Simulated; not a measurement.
**How MnO converges under other mixers and occupations**

Aim: run MnO with the default SCF settings, then change one group of settings at a time and see what moves: the number of iterations, the state or the numbers. We look at MnO: its deposited structure (space group Fm-3m), with 2 atoms per cell. Source: COD entry 1010393; the sample's temperature and pressure aren't taken into account.

Method: DFT PBE, PAW, plane waves, scalar-relativistic.

## (1) The structure to begin with

The structure is cubic, space group Fm-3m (No. 225). Conventional cell: a = 4.408 Å, b = 4.408 Å, c = 4.408 Å, α = 90.00°, β = 90.00°, γ = 90.00°. Mn (site symmetry m-3m) is surrounded by 6 O at 2.20 Å. Around O (site symmetry m-3m) lie 6 Mn at 2.20 Å.

Coordinates:

```
CELL_PARAMETERS angstrom
0.00000 2.20400 2.20400
2.20400 0.00000 2.20400
2.20400 2.20400 0.00000
ATOMIC_POSITIONS crystal
Mn 0.00000 0.00000 0.00000
O 0.50000 0.50000 0.50000
```

Atoms are counted from 1 in the order of input.yaml (O2 and so on).

Changes shown after the default run: direct minimisation with cold smearing; k-point mesh 4x4x4; linear mixing, β 0.1, no preconditioner; Anderson, β 1.0, history 12, no preconditioner; Broyden, β 0.3, history 8, no preconditioner; Broyden, β 0.7, preconditioner LDOS; iteration limit 8; linear mixing, β 0.4, Kerker.

The search for lower states is off throughout, and inputs that name a mixer don't switch to direct minimisation unless they say so. Spin polarisation is off.

## (2) Default SCF settings

The input, input.yaml:

```yaml
crystal:
  lattice:
    - [0.0, 2.204, 2.204]
    - [2.204, 0.0, 2.204]
    - [2.204, 2.204, 0.0]
  atoms:
    - { symbol: Mn, position: [0.0, 0.0, 0.0] }
    - { symbol: O, position: [0.5, 0.5, 0.5] }
hamiltonian:
  xc: pbe
  pseudopotentials: { kind: paw }
basis:
  ecutwfc: 420
kpoints:
  mp_grid: { grid: [8, 8, 8] }
scf:
  occupations: { method: fermi_dirac, width: 0.1 }
  lower_state_search: "off"
output:
  forces: true
  stress: true
```

On the command line:

```bash
dft run input.yaml --threads 2 --pin off --max-ram 5120MiB --backend cpu --events-out ev --progress --plain --runs-dir out
```

**Question.** Each change named above is then made alone on this input. How many iterations does the default take, and what do the changes move? Wanted: largest shift of the free energy by occupations, cutoff, mesh or field.

As calculated:

| quantity | value |
| --- | --- |
| default run | 6 iterations, with no gap on the k-mesh |
| fewest iterations to that state among the runs shown | 5 (iteration limit 8) |
| most iterations to it | 39 (linear mixing, β 0.1, no preconditioner) |
| runs that end in another state, among changes of path alone | 0 |
| largest shift of the free energy by occupations, cutoff, mesh or field | +59.3 meV/atom (direct minimisation with cold smearing) |

**Reading.** 7 runs solve the same problem and reach the default's state, in 5 to 39 iterations: there the settings change the path, not the answer. Occupations, cutoff, mesh and fields change the problem that is solved, not just the path; the largest shift here is that of “direct minimisation with cold smearing”. Other settings tried on this cell gave no result: linear mixing, β 1.0, Kerker (not converged after 50 iterations, cycles). Counts include iterations that the program adds to test a close, so a difference of one or two ranks nothing. The starting density is a sum of atomic densities corrected by a trained network, so it is already close to self-consistency. The lowest state has no gap; with open d or f shells and no U, that may be the functional's doing and not the compound's.

**Sources of the measured values.**

At room temperature MnO is a largely ionic rock-salt crystal ($Fm\bar{3}m$), in which high-spin $\mathrm{Mn^{2+}}$ and $\mathrm{O^{2-}}$ each have six neighbours of the other kind. Its cubic edge is compiled as $4.4448$ Å at 299 K [2] and $0.4445$ nm [1], and the Mn–O distance as $2.22$ Å [10]. Thermal expansion makes this edge roughly 0.3 % longer than near zero temperature, and zero-point motion adds an expansion of comparable size over a static lattice. The oxide can be deficient in manganese, so the compiled values are not fine tests.

The strength of the ionic bonding shows in a compiled lattice energy of $-39.5$ eV relative to free ions [6]. The formation enthalpy from the elements at 298 K is compiled as $-384.928$ kJ/mol [4] and $-92.07$ kcal/mol [5], which agree to about 0.3 kJ/mol. Compiled elastic constants are, in units of $10^{11}$ dyn/cm², $C_{11}=22.4$, $C_{12}=11.4$ and $C_{44}=7.8$ [3], against $22.3$, $12$ and $7.9$ [6]; $C_{12}$ differs most.

The half-filled $3d$ shell gives a compiled effective paramagnetic moment of $5.95\,\mu_B$ [12], which is not the ordered moment. Antiferromagnetic order sets in at a compiled 117 K [8] or 120 K [9]. According to earlier work quoted in [7], the moments form ferromagnetic sheets parallel to (111), coupled antiferromagnetically, and lie in these sheets along $\langle 11\bar{2}\rangle$. As also reported there from earlier work, this spin structure is incompatible with a purely rhombohedral distortion [7].

The polar lattice modes follow this order. Far-infrared reflectivity from a (100) single-crystal platelet gives three transverse modes at 5 K, the lowest near 264 and the highest near 292 cm⁻¹ [7]. A calculation with disordered moments, or with none, would miss this splitting. In the paramagnetic phase at room temperature the longitudinal mode lies at 556 cm⁻¹; the fits left out a range below it where anharmonic effects are strong [7]. A compiled longitudinal frequency of $14.51$ THz [3] is some 13 % lower, unusual beside infrared results, and doubtful.

The static dielectric constant calculated from the fitted modes is $20.75$ at room temperature and $20.6$ at 5 K, the latter summed over all three modes [7]. The electronic part, $\varepsilon_\infty=4.85$, is an average over 5 to 305 K of fits that scatter between 4.7 and 5.0 without a systematic trend [7]. The square of the compiled refractive index, $2.19$ [13], falls within that scatter.

Commercial MnO has an optical gap of $4.13$ eV by UV-vis spectroscopy [14], somewhat above the roughly 3.6 to 3.8 eV usual for the absorption onset. Electron–hole attraction and lattice vibrations both place an optical gap below the static quasiparticle gap.

For a reference MnO sample, the Mn K edge lies at $6545.7\pm0.5$ eV, read at half the step height of the background function because a broad peak alters the slope at the edge [11].

Sources

[1] a printed reference work, on crystal structures of compound semiconductors and lattice constants
[2] a printed reference work, on lattice parameters of rock-salt type crystals
[3] a printed reference work, on interatomic potentials for metal oxide simulations
[4] a printed reference work, on estimating formation enthalpies of binary complex oxides
[5] a printed reference work, on standard thermochemical properties of inorganic compounds
[6] a printed reference work, on interatomic potentials for ionic metal oxides
[7] "Magnetic-order induced phonon splitting in MnO from far-infrared spectroscopy" (2007, arXiv:0707.0820)
[8] a printed reference work, on antiferromagnetic ordering temperatures of transition metal salts
[9] a printed reference work, on magnetic properties of ferrites and antiferromagnets
[10] a printed reference work, on structure and formation heats of inorganic solids
[11] "Structural and paramagnetic properties of dilute Ga1-xMnxN" (2009, arXiv:0912.4216)
[12] a printed reference work, on antiferromagnetic crystals, Néel temperatures and magnetic moments
[13] a printed reference work, on refractive indices of inorganic crystals for identification
[14] "Efficient Water Splitting Cascade Photoanodes with Ligand‐Engineered MnO Cocatalysts" (2018, doi:10.1002/advs.201800727)

Cost: 10 timed runs behind this (inputs of 2 atoms; 1 unconverged or failed) lasted 0.36 to 6 s of wall time each (median 0.57 s), on 2 threads of Arm Neoverse V1. The hosts were shared, so the times are rough. The program was a development build.
